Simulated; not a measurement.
# GeSe: the cost of one run

Method: DFT PBEsol, scalar-relativistic, plane waves, PAW.

## (1) The starting structure

The structure is cubic, space group Fm-3m (No. 225). The conventional cell has a = 5.617 Å, b = 5.617 Å, c = 5.617 Å, α = 90.00°, β = 90.00°, γ = 90.00°. Ge (site symmetry m-3m) has 6 Se at 2.81 Å as nearest neighbours. Around Se (site symmetry m-3m) lie 6 Ge at 2.81 Å.

As a file:

```xyz
2
Lattice="0.0000 2.8085 2.8085 2.8085 0.0000 2.8085 2.8085 2.8085 0.0000" Properties=species:S:1:pos:R:3 pbc="T T T"
Ge    0.0000    0.0000    0.0000
Se    2.8085    2.8085    2.8085
```

Source of the structure: the Materials Project (structure only).

## (2) Quick check of gap, pressure and forces

The input, input.yaml:

```yaml
crystal:
  lattice:
    - [0.0, 2.8084536552, 2.8084536552]
    - [2.8084536552, 0.0, 2.8084536552]
    - [2.8084536552, 2.8084536552, 0.0]
  atoms:
    - { symbol: Ge, position: [0.0, 0.0, 0.0] }
    - { symbol: Se, position: [0.5, 0.5, 0.5] }
basis:
  ecutwfc: 420
kpoints:
  mp_grid: { grid: [6, 6, 6] }
hamiltonian:
  xc: pbesol
scf:
  occupations: { method: gaussian, width: 0.1 }
output:
  forces: true
  stress: true
  eigenvalues: true
```

Launch:

```console
dft run input.yaml --threads 4 --pin off --max-ram 5120MiB --backend cpu --events-out ev --progress --plain --runs-dir out
```

Q: Estimate wall time and peak memory on 4 threads of Arm Neoverse N1, shared host.

About 1.2 s, with a peak of 0.31 GiB.
